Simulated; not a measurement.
The system is BaO.

```
Ba O
1.0
     0.00000    2.75000    2.75000
     2.75000    0.00000    2.75000
     2.75000    2.75000    0.00000
Ba O
1 1
Cartesian
  0.0000 0.0000 0.0000
  2.7500 2.7500 2.7500
```

Base run:

```yaml
Program: an electronic-structure code
Functional: HSE06
Potentials_or_basis: built-in PAW
Cutoff: "420 eV (not typed: the program's choice for these potentials)"
k_mesh: 6 × 6 × 6
Occupations: fermi-dirac, width 0.05 eV
Spin: no spin polarisation
```

Its results: band gap on the k mesh 3.24 eV, direct; pressure 1.3 GPa.

Q: The run is repeated on the same cell with these changes: functional from HSE06 to PBE0. What comes out?

A: Band gap on the k mesh 3.97 eV, direct; pressure 1.3 GPa.

Caveats: spin-orbit coupling is left out, which moves the levels of the heavy elements; the PAW data sets come from PBE, with cores solved anew for the run's functional, which leaves a small shift of forces and pressure; the thresholds are loose for stress.

Wall-clock times with 2 atoms in the input: PBE0 band structure, 42 s; HSE06 band structure, 48 s. They ran on one NVIDIA H100 GPU, with 2 threads of AMD EPYC 7R13 (Zen 3). This isn't a like-for-like benchmark. The hosts were shared, so the times are rough. The program was a development build.
